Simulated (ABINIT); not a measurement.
Crystal: Ta2N.

```
Ta N
1.0
     3.11286    0.00000    0.00000
    -1.55643    2.69582    0.00000
     0.00000    0.00000    4.86984
Ta N
2 1
Cartesian
  0.0000 1.7972 1.2404
  1.5564 0.8986 3.6294
  0.0000 0.0000 0.0000
```

The cell comes from a database or a generator and needn't be the stable form of this composition.

- Program: ABINIT 10.8.3 (patched build)
- Task: relaxation of cell and atoms
- Functional: r2SCAN
- Potentials or basis: JTH PAW PBE v2.0
- Cutoff: 844 eV
- k mesh: 8 × 8 × 5
- Occupations: fermi-dirac, width 0.05 eV
- Spin: no spin polarisation

At the start: pressure -4.1 GPa; volume 13.62 Å³/atom.

Q: Where does the relaxation end?

A: Over 9 steps the energy falls by 3.8 meV/atom and the volume is 13.42 Å³/atom (-1.5 %); space group P-3m1 (No. 164, to 0.05 Å).

The path:
```
step  energy change (eV)  largest force (eV/Å)  pressure (GPa)  volume (Å³)
   1              0.0000                0.0139           -4.08        40.87
   2             -0.0101                0.0747           -0.53        40.36
   3             -0.0112                0.0676            0.09        40.27
   4             -0.0116                0.0328            0.29        40.23
   5             -0.0114                0.0022            0.16        40.24
   6             -0.0114                0.0070            0.03        40.26
   7             -0.0114                0.0043           -0.01        40.27
   8             -0.0114                0.0016           -0.02        40.27
   9             -0.0114                0.0005            0.00        40.27
```

Final structure:
```cif
data_structure
_symmetry_space_group_name_H-M 'P 1'
_symmetry_Int_Tables_number 1
_cell_length_a 3.0909
_cell_length_b 3.0909
_cell_length_c 4.8667
_cell_angle_alpha 90.000
_cell_angle_beta 90.000
_cell_angle_gamma 120.000
_cell_volume 40.27
loop_
_atom_site_label
_atom_site_type_symbol
_atom_site_fract_x
_atom_site_fract_y
_atom_site_fract_z
_atom_site_occupancy
Ta1 Ta 0.33333 0.66667 0.25538 1
Ta2 Ta 0.66667 0.33333 0.74462 1
N1 N 0.00000 0.00000 0.00000 1
```

Caveat: the PAW data sets were made with another functional, which shifts forces and pressure a little.

A run of the r2SCAN cell relaxation behind this (3 atoms in its input) took 6.7 min of wall time on 4 MPI ranks of Arm Neoverse V1. Launch command: `mpirun --bind-to none -np 4 abinit run.abi > log 2>&1`. The host was shared, so the time is rough.
